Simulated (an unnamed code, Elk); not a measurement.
# InSe: Kohn–Sham core eigenvalues

```yaml
crystal:
  lattice:
    - [5.86790, -2.05500, 0.00000]
    - [5.86790, 2.05500, 0.00000]
    - [-1.59942, 0.00000, 4.32366]
  atoms:
    - { symbol: In, position: [0.88400, 0.88400, 0.00500] }
    - { symbol: In, position: [0.11600, 0.11600, 0.99500] }
    - { symbol: Se, position: [0.66000, 0.66000, 0.64200] }
    - { symbol: Se, position: [0.34000, 0.34000, 0.35800] }
```

Atom numbers follow the list: In1, In2, Se3, Se4.

The conventional cell has a = 11.736 Å, b = 4.110 Å, c = 4.610 Å, α = 90.00°, β = 110.30°, γ = 90.00°. In (atom 1) is surrounded by 3 Se at 2.58 to 2.78 Å and 1 In at 2.74 Å. Se (atom 3) is surrounded by 3 In at 2.58 to 2.78 Å.

The cell comes from COD entry 1540841, which wasn't checked; take it as a given geometry.

All numbers below come from Elk 11.2.3 with local patches, DFT, PBE, all-electron APW+lo, Dirac cores, scalar-relativistic bands.

Numerical set-up: a Γ-centred 6×6×6 k mesh, Fermi–Dirac smearing of 0.0136 eV, R·Kmax = 8 on the mean sphere radius, lmax = 10, no spin polarisation; the unnamed code's LAPW agrees with Elk's plain run of this crystal within 0.15 eV in the gap (where the two part, Elk's levels and gaps are left out).

Levels are Kohn–Sham eigenvalues in eV below the valence-band top. Cores are solved by the Dirac equation on point nuclei, without Breit or QED terms; the bands are scalar-relativistic. These are initial-state values: measured binding energies are usually larger (except deep s levels of the heaviest atoms), while splittings and shifts carry over better.

In1 (sphere radius 2.33 bohr, 46.73 e inside): 1s 27733.0, 2s 4147.7, 2p1/2 3867.6, 2p3/2 3656.7, 3s 783.58, 3p1/2 670.56, 3p3/2 632.46, 3d3/2 432.64, 3d5/2 424.84, 4s 115.19
Se3 (sphere radius 2.15 bohr, 31.73 e inside): 1s 12495.0, 2s 1600.47, 2p1/2 1435.13, 2p3/2 1393.36, 3s 207.42, 3p1/2 150.88, 3p3/2 145.01

(1) What are the spin–orbit splittings of the core shells of Se3?

Shifts from these values (positive: deeper below the valence-band top) under changes of the run:

```csv
change,In1 1s (eV),In1 4s (eV),Se3 1s (eV),Se3 3p3/2 (eV)
volume scaled by 0.96,+0.04,+0.06,+0.07,+0.09
volume scaled by 0.99,+0.01,+0.01,+0.02,+0.02
volume scaled by 1.02,-0.02,-0.02,-0.03,-0.04
volume scaled by 1.06,-0.04,-0.06,-0.09,-0.11
volume scaled by 0.94,+0.06,+0.09,+0.11,+0.13
volume scaled by 0.98,+0.02,+0.03,+0.03,+0.04
volume scaled by 1.01,-0.01,-0.01,-0.02,-0.02
volume scaled by 1.04,-0.03,-0.05,-0.06,-0.08
```

## Answers

(1) 2p 41.8 eV, 3p 5.9 eV.

Wall times with 4 atoms in the input: unnamed code, 1.7 min, on one thread. The hosts were shared with other jobs. The unnamed code was a development build.
